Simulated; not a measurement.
**What DFT gives for SbSI**

```
S Sb I
1.0
     8.50546    0.00000    0.00000
     0.00000   10.11839    0.00000
     0.00000    0.00000    4.16758
S Sb I
4 4 4
Direct
  0.83500 0.06000 0.25000
  0.16500 0.94000 0.75000
  0.33500 0.44000 0.25000
  0.66500 0.56000 0.75000
  0.11800 0.13000 0.25000
  0.88200 0.87000 0.75000
  0.61800 0.37000 0.25000
  0.38200 0.63000 0.75000
  0.51500 0.82500 0.25000
  0.48500 0.17500 0.75000
  0.01500 0.67500 0.25000
  0.98500 0.32500 0.75000
```

Method: LDA, no spin polarisation; PAW, plane waves to 420 eV, 3×3×6 Γ-centred mesh, cold occupations (width 0.0386 eV), atoms fixed.

Problem. Is it stable against the elements?

Solution. -0.28 eV an atom against the elements' usual phases (free molecules for gases, crystals otherwise, with no correction for O₂ or N₂), so it is bound against them; other compounds may still compete. Relaxing would lower it.

Problem. Which element gives electrons and which takes them?

Solution. Bader charges in e: Sb +1.04, S -0.71, I -0.33. In the mean Sb gives up most and S takes most.

Problem. Where is the largest force?

Solution. The largest is on S4 (and as large on other atoms): 1.15 eV/Å, components (-0.67, -0.93, 0.00). It makes 71° with the line to a nearest neighbour, Sb8 at 2.51 Å.

Problem. Describe some of the short contacts.

Solution. S–Sb at 2.51 Å: least valence density 0.53 e/Å³ and ELF 0.54 there. I–Sb at 3.08 Å: least valence density 0.25 e/Å³ and ELF 0.44 there. I–S at 3.61 Å: least valence density 0.07 e/Å³ and ELF 0.07 there, a closed-shell (ionic or weak) contact. Both are smooth PAW fields, read partly inside the augmentation spheres.

Problem. Is there a gap, and of what kind?

Solution. The gap is 1.46 eV, indirect (the least direct gap found is 1.51 eV).

Problem. Is the cell too large or too small?

Solution. The pressure is -4.0 GPa (compression positive), so with the atoms held at these fractions the cell would first shrink; the forces are large, so a full relaxation may end otherwise. The principal stresses -4.7, -4.1, -3.2 GPa differ, so its shape would change too.

Problem. What is the character of the valence top and the conduction bottom?

Solution. Within 0.7 eV of the edges, the states project mainly on I p (53 %) and S p (35 %) below the gap and on Sb p (61 %), I p (17 %) and S p (13 %) above it.

Origin: a database entry at a rescaled volume. Caveats: no spin-orbit coupling, which can shift this gap by tenths of an eV.

The run behind this (12 atoms in its input) took 1.9 min on one thread (processor not recorded). The program was a development build.
